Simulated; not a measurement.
**Telling polymorphs of K3NaSe2O8 apart by K-39**

The numbers come from a DFT calculation (PBE, plane waves and PAW, scalar-relativistic, 420 eV cutoff). Q(K-39) = 60.30 mb, I = 3/2. The cells come from the COD, with the atoms relaxed (PBE, cell held). Spin–orbit coupling is left out.

Question: Rank the structures by their largest K-39 |C_Q|, smallest first.
A.
K3NaSe2O8
Space group P-3m1 (No. 164); a = 5.9060, c = 7.5520 Å, γ = 120.00°.

```
site  Wyckoff  site symmetry       x       y       z
  K1       2d            3m.  0.3333  0.6667  0.8351
  K3       1b           -3m.  0.0000  0.0000  0.5000
  Na       1a           -3m.  0.0000  0.0000  0.0000
  Se       2d            3m.  0.3333  0.6667  0.2780
  O7       2d            3m.  0.3333  0.6667  0.4958
  O9       6i            .m.  0.1807  0.3615  0.1982
```
B.
K3NaSe2O8
Space group C2/c (No. 15); a = 10.1620, b = 5.8670, c = 15.0210 Å.

| site | Wyckoff | site symmetry | x | y | z |
| --- | --- | --- | --- | --- | --- |
| K1 | 8f | 1 | 0.6722 | 0.9740 | 0.9114 |
| K5 | 4e | 2 | 0.5000 | 0.4444 | 0.7500 |
| Na | 4a | -1 | 0.0000 | 0.0000 | 0.5000 |
| Se | 8f | 1 | 0.6624 | 0.9815 | 0.6361 |
| O13 | 8f | 1 | 0.6711 | 0.0508 | 0.7422 |
| O17 | 8f | 1 | 0.5840 | 0.1898 | 0.5812 |
| O21 | 8f | 1 | 0.5815 | 0.7381 | 0.6189 |
| O25 | 8f | 1 | 0.8129 | 0.9589 | 0.5921 |

Answer: B (1.58 MHz), A (2.22 MHz).

Of two timed runs behind this (inputs of 14 to 28 atoms), the shorter needed 50 s of wall time and the longer 52 s, on 1 to 4 threads of Arm Neoverse V2 or Intel Xeon 6975P-C (Granite Rapids). Launch command of the longer: `dft run input.yaml --threads 4 --pin off --max-ram 8192MiB --backend cpu --events-out ev --progress --plain --runs-dir out`. The hosts were shared, so the times are rough. The program was a development build.
